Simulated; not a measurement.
**VH2 under pressure: fit and missing row**

VH2, Fm-3m, a = 4.210 Å. The structure is a COD entry; whether it is the stable form wasn't checked. The program: PBE, PAW, 420 eV, Γ-centred 16×16×16 mesh on 3 atoms, Gaussian smearing 0.10 eV; no spin polarisation. Cell and atoms are relaxed at each pressure, and no other structure is tried, so the rows at high pressure may lie past a change of phase.

| V (Å³/atom) | P (GPa) |
| --- | --- |
| 4.987 | 59.98 |
| 5.451 | 29.96 |
| 5.774 | 14.98 |
| 5.962 | 7.99 |
| 6.116 | 2.98 |
| 6.219 | -0.03 |
| ? | -2.94 |

Task: Take V0 = 6.219 Å³/atom, count pressures from its P0 = -0.03 GPa, fit the third-order Birch–Murnaghan form to the other rows, and predict the missing volume.

Result: With the Eulerian strain f = ½[(V0/V)^(2/3) − 1] and y = (P − P0)/[3f(1 + 2f)^(5/2)], the form is the line y = B0 + 1.5 B0 (B0′ − 4) f. Rows (f, y): 0.07928, 174.6; 0.04592, 174.8; 0.02537, 174.3; 0.01427, 174.6; 0.00560, 174.2. Means f = 0.03409, y = 174.50; Σ(Δf)² = 0.003463, ΣΔfΔy = 0.01638; the slope is their ratio. y = 174.3 + 4.730 f GPa, so B0 = 174.3 GPa and B0′ = 4 + 2 × (4.730)/(3 × 174.3) = 4.02. P = -2.94 GPa is met at f = -0.00573 (y = 174.27), so V = V0 (1 + 2f)^(−3/2) = 6.327 Å³/atom. The run gave 6.327 Å³/atom, the same to the digits shown.

The mesh isn't the same in all rows (16×16×16, 18×18×18).

Timing: 7 of the runs behind this (inputs of 3 atoms) took 1.7 to 20 s of wall time each (median 16 s), on 1 to 4 threads of AMD EPYC 9R45 (Zen 5), where recorded. Of these: PBE cell relaxation, 1.7 s on 4 threads. Some hosts were shared with other jobs. The program was a development build.
